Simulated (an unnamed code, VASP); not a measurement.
**GaP: VASP beside the unnamed code**

```xyz
2
Lattice="0.0000 2.2820 2.2820 2.2820 0.0000 2.2820 2.2820 2.2820 0.0000" Properties=species:S:1:pos:R:3 pbc="T T T"
Ga    0.0000    0.0000    0.0000
P     2.2820    2.2820    2.2820
```

Alike in both runs: task single point; functional PBEsol; k mesh 16 × 16 × 16; occupations gaussian, width 0.1 eV; no spin polarisation.

|  | VASP | unnamed code |
| --- | --- | --- |
| version | VASP 6.6.1 | unnamed code |
| potentials or method | VASP PAW PBE potentials, release 64 (Ga_d, P) | scalar-relativistic, plane waves, PAW |
| plane-wave cutoff (eV) | 520 | 420 |
| valence electrons in the cell | 18 | 18 |

|  | VASP | unnamed code | unnamed code less VASP |
| --- | --- | --- | --- |
| gap on the k mesh at the Fermi level (eV) | none | none | - |
| pressure (GPa) | 67.2 | 67.2 | -0.08 |

A gap of «none» marks a metal or a gap that the smearing closes.

Caveats: the cell as given lies far from equilibrium; so large a pressure means that the cell lies far from this level's equilibrium, or that cutoff or potentials fall short (VASP); the potentials were made for another functional, which shifts forces and pressure (VASP).
